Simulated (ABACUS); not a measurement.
# La in ABACUS: the effect of target pressure

The system is La.

```
CELL_PARAMETERS angstrom
-2.12383 2.12383 2.12383
2.12383 -2.12383 2.12383
2.12383 2.12383 -2.12383
ATOMIC_POSITIONS crystal
La 0.00000 0.00000 0.00000
```

This isn't the form of La at room conditions, which is double hcp.

Alike in all runs:

```yaml
Program: ABACUS 3.10.1
Task: relaxation of cell and atoms
Functional: PBE
Potentials_or_basis: PseudoDojo NC SR 0.4.1 PBE standard
Cutoff: 1510 eV
Density_cutoff: 6041 eV
Basis: plane waves
k_mesh: 6 × 6 × 6
Occupations: fermi-dirac, width 0.05 eV
Spin: no spin polarisation
```

Each run relaxes the cell or the atoms first.

```csv
target pressure,relaxed volume (Å³/atom)
0 GPa,38.93
5 GPa,32.56
10 GPa,?
20 GPa,24.09
30 GPa,22.00
```

What does the run with target pressure 10 GPa give?

Relaxed volume 28.77 Å³/atom.

Worked out: A parabola through the other rows of the relaxed volume, of slope -0.742 Å³/atom per GPa there, gives 29.07 Å³/atom, against the run's 28.77.

Caveats: the volume moved by over 15 % (some runs).

Run times: 5 timed runs behind this (PBE cell relaxation) needed 6.7 to 70 s of wall time each (median 14 s), on 4 MPI ranks of Intel Xeon 6975P-C (Granite Rapids). Launch command: `OMP_NUM_THREADS=1 mpirun -np 4 abacus > log`. The hosts were shared, so the times are rough.
